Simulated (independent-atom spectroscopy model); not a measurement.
**Photoelectron survey of NaPN₂**

Material: NaPN₂, density 3.158 g/cm³ (from a cell in the Crystallography Open Database). Simulated without chemical shifts from Dirac-Slater cross sections, dipole angular factors and TPP-2M paths; analyser transmission is flat. The TPP-2M gap parameter is set to 0, which shortens the paths if the solid is an insulator. The tabulated P 2p energy lies about 5 eV above that of elemental phosphorus, near the values of phosphates. Listed are full shells bound by more than 14 eV, with kinetic energy above 150 eV and area above 1 % of the strongest (a doublet is listed only if both partners pass the cuts on binding and kinetic energy, and then whole if its stronger partner passes 1 %); Auger lines and the 2s levels of N, O and F are left out, and shallow levels are bands in real solids.

Conditions: photon energy 1486.7 eV, 45° between source and analyser.

```csv
binding energy (eV),assignment,relative intensity
16.2,P 3s,3.2
30.5,Na 2p,6.8
63.5,Na 2s,12.1
135.3,P 2p3/2,25.0
136.2,P 2p1/2,12.8
189.3,P 2s,31.7
401.6,N 1s,83.4
1070.8,Na 1s,100.0
```

Question: How do the shares of the listed intensity compare with the atomic fractions?

Answer: Na: 43.2 % of the intensity, 25.0 % of the atoms; N: 30.3 % of the intensity, 50.0 % of the atoms; P: 26.4 % of the intensity, 25.0 % of the atoms. Subshell cross sections and mean free paths differ from peak to peak.
